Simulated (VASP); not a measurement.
Nb4GaSe8: relaxation of cell and atoms with r2SCAN

Nb4GaSe8:

```
Nb Ga Se
1.0
     0.00000    5.21000    5.21000
     5.21000    0.00000    5.21000
     5.21000    5.21000    0.00000
Nb Ga Se
4 1 8
Direct
  0.39690 0.39690 0.39690
  0.80930 0.39690 0.39690
  0.39690 0.39690 0.80930
  0.39690 0.80930 0.39690
  0.00000 0.00000 0.00000
  0.63570 0.63570 0.63570
  0.09290 0.63570 0.63570
  0.63570 0.63570 0.09290
  0.63570 0.09290 0.63570
  0.13440 0.13440 0.13440
  0.59680 0.13440 0.13440
  0.13440 0.13440 0.59680
  0.13440 0.59680 0.13440
```

| Quantity | Value |
| --- | --- |
| Program | VASP 6.6.1 |
| Task | relaxation of cell and atoms |
| Functional | r2SCAN |
| Potentials or basis | VASP PAW PBE potentials, release 64 (Nb_sv, Ga_d, Se) |
| Cutoff | 600 eV |
| k mesh | 6 × 6 × 6 |
| Occupations | methfessel-paxton, width 0.1 eV |
| Spin | no spin polarisation |
| Further INCAR settings | ALGO = Normal; EDIFF = 1e-06; IBRION = 2; EDIFFG = -0.01; NSW = 90; ISIF = 3 |

| Quantity | Value |
| --- | --- |
| Relaxed volume | 22.19 Å³/atom |
| Relaxed cell | a = 7.416 Å, b = 7.416 Å, c = 7.416 Å, α = 60.00°, β = 60.00°, γ = 60.00° |
| Space group after relaxing (to 0.05 Å) | F-43m (No. 216) |
| Energy gained by relaxing | 2.4 meV/atom |
| Ionic steps | 7 |
| Pressure after relaxing | 0.0 GPa |
| Band gap on the k mesh | none (metal or under the smearing width) |

The path:
```csv
step,energy change (eV),largest force (eV/Å),pressure (GPa),volume (Å³)
1,0.0000,0.1966,1.12,282.84
2,-0.0197,0.3216,-0.80,289.09
3,-0.0217,0.2917,-0.39,287.63
4,-0.0295,0.1591,0.19,288.13
5,-0.0304,0.0930,0.05,288.01
6,-0.0316,0.0263,0.00,288.32
7,-0.0317,0.0017,-0.02,288.43
```

Final structure:
```
CELL_PARAMETERS angstrom
0.00000 5.24412 5.24412
5.24412 0.00000 5.24412
5.24412 5.24412 0.00000
ATOMIC_POSITIONS crystal
Nb 0.39730 0.39730 0.39730
Nb 0.80809 0.39730 0.39730
Nb 0.39730 0.39730 0.80809
Nb 0.39730 0.80809 0.39730
Ga 0.00000 0.00000 0.00000
Se 0.63431 0.63431 0.63431
Se 0.09708 0.63431 0.63431
Se 0.63431 0.63431 0.09708
Se 0.63431 0.09708 0.63431
Se 0.13406 0.13406 0.13406
Se 0.59781 0.13406 0.13406
Se 0.13406 0.13406 0.59781
Se 0.13406 0.59781 0.13406
```

Levels at points of the mesh, in eV from the Fermi level:
```
           k point  band 53  band 54  band 55  band 56  band 57  band 58  band 59  band 60  band 61  band 62
(0.00, 0.00, 0.00)    -1.26    -1.26    -1.12    -1.12     0.06     0.06     0.06     0.92     2.28     2.28
(0.50, 0.00, 0.00)    -1.81    -1.56    -0.73    -0.73     0.12     0.16     0.16     1.10     1.95     1.95
(0.50, 0.50, 0.00)    -1.97    -1.52    -0.60    -0.60    -0.24     0.31     0.31     1.35     1.85     1.85
```

Wall time 20 min on 4 MPI ranks on Intel(R) Xeon(R) 6975P-C (Granite Rapids), on a shared host, peak memory 0.81 GiB a rank.

Caveat: the PAW data sets were made with another functional, which shifts forces and pressure a little. Zero-point motion and thermal expansion aren't in these numbers.
